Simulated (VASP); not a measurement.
# InSe: density of states

InSe, R3m (no. 160), 4 atoms in the cell. PBE; PAW potentials In_d, Se (PBE set).

## Input

INCAR.step1:
```
GGA      = PE             # functional
ISMEAR   = 0              # smearing method
SIGMA    = 0.03           # smearing width, eV
LWAVE    = False          # write WAVECAR
LCHARG   = True           # write CHGCAR
NBANDS   = 39             # bands
PREC     = Accurate       # precision mode
LASPH    = True           # aspherical terms in the spheres
LREAL    = False          # projectors in reciprocal space
ALGO     = Normal         # electronic algorithm
EDIFF    = 1E-6           # SCF threshold, eV
NELM     = 120            # most SCF steps
GGA_COMPAT= False        
ENCUT    = 480            # plane-wave cutoff, eV
EFERMI   = MIDGAP       
KPAR     = 8             
```

INCAR.step2, as INCAR.step1 but for:
```
- ISMEAR = 0
- SIGMA = 0.03
- LCHARG = True
+ ISMEAR = -5
+ LCHARG = False
+ NEDOS = 4001
+ LORBIT = 11
+ EMIN = -12.685
+ EMAX = 12.315
+ ICHARG = 11
```

KPOINTS.step1:
```
k-points
0
Gamma
  7 7 7
```

KPOINTS.step2:
```
Automatic mesh
0
Gamma
  19 19 19
  0 0 0
```

POSCAR:
```
InSe
1.0
    2.0000000000      1.1547005384      8.4400000000
   -2.0000000000      1.1547005384      8.4400000000
    0.0000000000     -2.3094010768      8.4400000000
In Se
2 2
Direct
    0.8886000000      0.8886000000      0.8886000000
    0.0000000000      0.0000000000      0.0000000000
    0.1719000000      0.1719000000      0.1719000000
    0.3835000000      0.3835000000      0.3835000000
```

Commands (each step's output is kept before the next begins):
```
cat potpaw_PBE.64/In_d/POTCAR potpaw_PBE.64/Se/POTCAR > POTCAR
cp INCAR.step1 INCAR
cp KPOINTS.step1 KPOINTS
mpirun -np 8 vasp_std > vasp.out
cp INCAR.step2 INCAR
cp KPOINTS.step2 KPOINTS
mpirun -np 8 vasp_std > vasp.out
```

## Result

- Gap on the mesh (eV): 0.475
- Fermi level (eV): 4.324

VASP 6.6.1 took 670 s on 8 cores (Intel Xeon Platinum 8559C (Emerald Rapids)), a shared host.
